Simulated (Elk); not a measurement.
AgI:

```
CELL_PARAMETERS angstrom
0.00000 3.08450 3.08450
3.08450 0.00000 3.08450
3.08450 3.08450 0.00000
ATOMIC_POSITIONS crystal
I 0.50000 0.50000 0.50000
Ag 0.00000 0.00000 0.00000
```

Measurements of this composition are mostly on another form, of space group No. 229.

Base run:

| Item | Value |
| --- | --- |
| Program | Elk 11.2.3 (patched build) |
| Functional | PBEsol |
| Potentials or basis | APW+lo |
| rgkmax | 8 |
| k mesh | 8 × 8 × 8 |
| Occupations | fermi-dirac, width 0.05 eV |
| Spin | no spin polarisation |

Its results: band gap on the k mesh 0.61 eV, indirect (least direct gap 2.11 eV).

Problem. The run is repeated on the same cell with these changes: functional from PBEsol to LDA. What comes out?

Solution. Band gap on the k mesh 0.51 eV, indirect (least direct gap 1.99 eV).

Caveats: spin-orbit coupling is left out, which moves the levels of the heavy elements; some core charge leaks from the spheres.

Wall time of the runs with 2 atoms in the input: LDA band structure, 12 s; PBEsol band structure, 12 s. They ran on 4 threads of Arm Neoverse V1. Launch command: `OMP_NUM_THREADS=4 elk`. This isn't a like-for-like benchmark. The hosts were shared with other jobs, which can slow a run.
